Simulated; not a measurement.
**Turning moments in NiTe**

We look at NiTe: a measured crystal structure (space group P6_3/mmc), with 4 atoms per cell. Source: COD entry 9008906; it may be a high-temperature, high-pressure or metastable form.

```
Ni Te
1.0
     3.95700    0.00000    0.00000
    -1.97850    3.42686    0.00000
     0.00000    0.00000    5.35400
Ni Te
2 2
Direct
  0.00000 0.00000 0.00000
  0.00000 0.00000 0.50000
  0.33333 0.66667 0.25000
  0.66667 0.33333 0.75000
```

Site labels below count the atoms in this order, from 1.

Method: development build ahead of 0.2.0, DFT, PBEsol, PAW, plane waves, scalar-relativistic.

| Setting | Value |
| --- | --- |
| Plane-wave cutoff | 420 eV |
| k-point mesh | 5×5×4 (Γ-centred) |
| Occupations | Fermi–Dirac smearing, 0.05 eV |
| Valence electrons | 68 |

Moments by site are taken inside atomic spheres; the rest lies between them.

Spins are non-collinear (multicollinear form of the functional); moments are vectors (x, y, z) in μB. Without spin–orbit coupling a common rotation of all moments costs nothing, so only their relative directions matter.

A converged state need not be the lowest one of the cell; “lowest” counts the 8 runs made.

Launched as:
```sh
dft run input.yaml --threads 4 --pin off --max-ram 9216MiB --backend cpu --events-out ev --progress --plain --runs-dir out
```

Machine: 4 threads of Intel(R) Xeon(R) Platinum 8375C CPU @ 2.90GHz (Ice Lake) (shared host).

A converged run took 8.2 to 12 s.

| starting vectors | settings | outcome | final moments | F − F(lowest) (meV/atom) |
| --- | --- | --- | --- | --- |
| Ni1 (0.00, 0.00, 2.00), Ni2 (0.00, 0.00, 2.00) | parallel moments along z | converged in 17 iterations | no moments | 0.0 |
| Ni1 (0.00, 0.00, 2.00), Ni2 (0.00, 0.00, -2.00) | opposed moments +- along z | converged in 17 iterations | no moments | 0.0 |
| Ni1 (0.00, 0.00, 2.00), Ni2 (1.73, 0.00, -1.00) | two moments 120 degrees apart | converged in 16 iterations | no moments | 0.0 |
| Ni1 (1.49, -1.33, -0.03), Ni2 (1.70, -1.00, 0.32) | moments in random directions | converged in 18 iterations | no moments | 0.0 |
| Ni1 (0.35, 0.00, 1.97), Ni2 (0.35, 0.00, -1.97) | moments +- canted by 10 degrees | converged in 16 iterations | no moments | 0.0 |
| Ni1 (-1.88, -0.55, 0.41), Ni2 (-1.10, -0.37, 1.63) | moments in random directions | converged in 18 iterations | no moments | 0.0 |
| Ni1 (1.00, 0.00, 1.73), Ni2 (-1.00, 0.00, 1.73) | parallel moments fanned out by 30 degrees | converged in 17 iterations | no moments | 0.0 |
| Ni1 (-0.49, 0.38, -1.90), Ni2 (-1.71, -0.61, 0.84) | moments in random directions, preconditioner LDOS | converged in 17 iterations | no moments | 0.0 |

All converged runs end at the same energy, within 0.2 meV/atom.
